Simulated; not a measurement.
Runs of the program on BaAlSiH. The structure is trigonal, space group P3m1 (No. 156). Conventional cell: a = 4.334 Å, b = 4.334 Å, c = 5.263 Å, α = 90.00°, β = 90.00°, γ = 120.00°. Ba (site symmetry 3m) is surrounded by 3 H at 2.60 Å. Si (site symmetry 3m) is surrounded by 3 Al at 2.54 Å. Al (site symmetry 3m) has 1 H at 1.74 Å as nearest neighbours. H (site symmetry 3m) is surrounded by 1 Al at 1.74 Å. The cell comes from a database or a generator and needn't be the stable form of this composition.

```csv
level,cutoff (eV),gap on the mesh (eV),pressure (GPa),relaxed volume (Å³/atom)
LDA,420,(a),0.0,19.78
revPBE,420,0.90,0.0,21.68
PBEsol,420,(b),0.0,20.30
RPBE,420,0.92,0.0,(c)
r2SCAN,500,1.11,0.0,21.22
```

Alike in all rows: task relaxation of cell and atoms; potentials or basis built-in PAW; no spin polarisation; cell relaxed; k mesh 7 × 7 × 5; smearing fermi-dirac 0.05 eV.

Problem. Estimate the missing entries.

Solution. (a) 0.70; (b) 0.72; (c) 21.87.

Caveats: odd divisions of the mesh miss points on the zone boundary, where band edges often lie, so the gap on the mesh can be too wide; the plane-wave basis is chosen anew once the cell has moved, so the energies of steps on either side of that aren't comparable; spin-orbit coupling is left out, which moves the levels of the heavy elements; the PAW data sets come from PBE, with cores solved anew for the run's functional, which leaves a small shift of forces and pressure.

A k mesh can miss the band edges, and the runs leave out spin-orbit coupling on Ba.

Wall time of the runs with 4 atoms in the input: RPBE cell relaxation, 19 s; revPBE cell relaxation, 20 s; LDA cell relaxation, 23 s; PBEsol cell relaxation, 23 s; r2SCAN cell relaxation, 46 s. They ran on 2 threads of Intel Xeon Platinum 8259CL (Skylake/Cascade Lake). This isn't a like-for-like benchmark. The hosts were shared with other jobs. The program was a development build.
